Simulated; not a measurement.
Density of states of Al$_{4}$Ni$_{12}$C (P4/mmm, a = 3.678 Å, b = 3.678 Å, c = 14.072 Å, α = 90.00°, β = 90.00°, γ = 90.00°), in states per eV and primitive cell, averaged over bins of 0.3 eV. Method: DFT PBE, scalar-relativistic, plane waves, PAW.

Settings: cutoff 420 eV, Γ-centred mesh 10×10×4 on the computed 17-atom cell, Gaussian smearing of 0.10 eV; collinear spin from starting moments 0 0 0 0 0 0 0.17 0.17 0 0 0.16 0 0 0 0.16 0 0 μB.

The cell is relaxed at this level. The states (both spins) are summed by tetrahedra on a 15×15×6 mesh at the self-consistent density. Energies are bin centres; the table starts no lower than −8 eV and ends at 6 eV, or lower where the solved bands end.

It is a metal at this level.

```csv
E − E_F (eV),total,Ni 3d down,Ni 3d up,Al 3p up,Al 3p down,Ni 4s down,Ni 4s up,Al 3s up,Al 3s down,C 2p down,C 2p up
-7.90,3.69,0.28,0.28,0.23,0.24,0.48,0.48,0.38,0.38,0.41,0.40
-7.60,3.19,0.22,0.21,0.23,0.23,0.44,0.44,0.38,0.39,0.28,0.28
-7.30,4.47,0.40,0.40,0.32,0.32,0.53,0.53,0.46,0.46,0.47,0.47
-7.00,4.27,0.48,0.48,0.29,0.29,0.43,0.43,0.39,0.39,0.50,0.50
-6.70,2.48,0.29,0.29,0.17,0.17,0.22,0.23,0.28,0.28,0.25,0.24
-6.40,4.02,0.51,0.51,0.32,0.32,0.33,0.33,0.44,0.44,0.36,0.36
-6.10,5.88,0.85,0.85,0.51,0.51,0.43,0.43,0.62,0.63,0.46,0.46
-5.80,6.15,1.08,1.09,0.39,0.39,0.34,0.34,0.76,0.75,0.44,0.44
-5.50,4.87,0.91,0.92,0.31,0.31,0.26,0.26,0.38,0.38,0.51,0.51
-5.20,4.16,0.67,0.69,0.51,0.50,0.40,0.40,0.14,0.14,0.31,0.31
-4.90,5.31,0.95,0.97,0.72,0.71,0.49,0.49,0.18,0.18,0.26,0.26
-4.60,7.28,1.53,1.61,0.99,0.99,0.64,0.64,0.29,0.29,0.09,0.08
-4.30,8.28,2.06,2.17,1.03,1.04,0.60,0.60,0.27,0.27,0.05,0.05
-4.00,11.54,3.54,3.68,1.17,1.18,0.61,0.61,0.25,0.25,0.04,0.04
-3.70,15.80,6.16,6.27,0.89,0.94,0.44,0.43,0.14,0.15,0.07,0.07
-3.40,20.51,8.10,8.48,0.89,0.88,0.75,0.74,0.08,0.08,0.04,0.04
-3.10,27.69,10.90,12.19,1.32,1.28,0.65,0.64,0.04,0.03,0.04,0.04
-2.80,27.53,11.10,12.76,1.02,1.08,0.40,0.41,0.04,0.04,0.03,0.03
-2.50,34.82,15.70,15.77,0.99,0.94,0.30,0.24,0.03,0.03,0.05,0.05
-2.20,32.04,14.50,15.03,0.53,0.55,0.27,0.27,0.03,0.03,0.04,0.04
-1.90,30.95,14.69,14.14,0.38,0.38,0.24,0.23,0.04,0.04,0.04,0.05
-1.60,27.95,13.71,12.57,0.25,0.32,0.19,0.18,0.04,0.05,0.05,0.04
-1.30,36.40,16.55,18.30,0.21,0.22,0.21,0.21,0.05,0.05,0.05,0.05
-1.00,43.45,20.17,21.13,0.29,0.30,0.30,0.35,0.10,0.10,0.08,0.08
-0.70,33.54,16.49,14.68,0.28,0.31,0.35,0.33,0.24,0.17,0.09,0.07
-0.40,19.24,8.57,8.57,0.20,0.22,0.28,0.25,0.27,0.30,0.04,0.05
-0.10,13.81,6.73,5.31,0.26,0.24,0.16,0.14,0.17,0.19,0.15,0.15
0.20,9.17,4.13,2.80,0.40,0.35,0.16,0.16,0.10,0.10,0.34,0.36
0.50,7.74,2.52,2.40,0.59,0.54,0.18,0.21,0.20,0.20,0.33,0.30
0.80,5.17,1.48,1.37,0.61,0.57,0.18,0.18,0.16,0.18,0.09,0.08
1.10,5.73,1.35,1.48,0.90,0.78,0.18,0.23,0.15,0.14,0.08,0.10
1.40,6.29,1.60,1.37,0.85,0.88,0.26,0.25,0.15,0.13,0.21,0.22
1.70,5.12,1.09,0.91,0.81,0.86,0.22,0.20,0.17,0.17,0.15,0.14
2.00,4.26,0.72,0.66,0.78,0.79,0.19,0.19,0.14,0.14,0.12,0.12
2.30,6.38,1.03,1.01,1.00,0.99,0.39,0.40,0.21,0.20,0.30,0.31
2.60,5.15,0.74,0.69,0.88,0.91,0.26,0.26,0.21,0.21,0.23,0.23
2.90,4.87,0.61,0.58,0.86,0.87,0.23,0.23,0.30,0.30,0.19,0.19
3.20,4.99,0.56,0.55,0.95,0.94,0.22,0.22,0.24,0.24,0.18,0.18
3.50,4.31,0.44,0.42,0.88,0.89,0.19,0.20,0.14,0.14,0.12,0.12
3.80,3.50,0.34,0.34,0.64,0.65,0.20,0.21,0.19,0.17,0.09,0.09
4.10,3.11,0.30,0.31,0.40,0.39,0.35,0.44,0.22,0.23,0.04,0.04
4.40,5.21,0.46,0.46,0.62,0.59,0.80,0.84,0.25,0.24,0.05,0.06
4.70,5.75,0.47,0.43,0.74,0.75,0.87,0.83,0.23,0.24,0.07,0.07
5.00,5.50,0.38,0.36,0.76,0.77,0.75,0.72,0.18,0.19,0.08,0.08
5.30,5.31,0.32,0.31,0.65,0.66,0.76,0.75,0.12,0.13,0.07,0.07
5.60,4.98,0.27,0.26,0.55,0.55,0.68,0.67,0.10,0.10,0.07,0.08
```

The columns after the total are the main Löwdin projections on the occupied valence shells of the potentials; 4 others are left out. The rest of the total lies in those, in shells that are empty in the free atom, which aren't projected, and between the atoms.

Only this magnetic start was tried.

Whether Al4Ni12C exists in this form wasn't checked.

Cost: 1 run of about 18 core-minutes, on Intel Xeon Platinum 8488C (Sapphire Rapids) (shared hosts).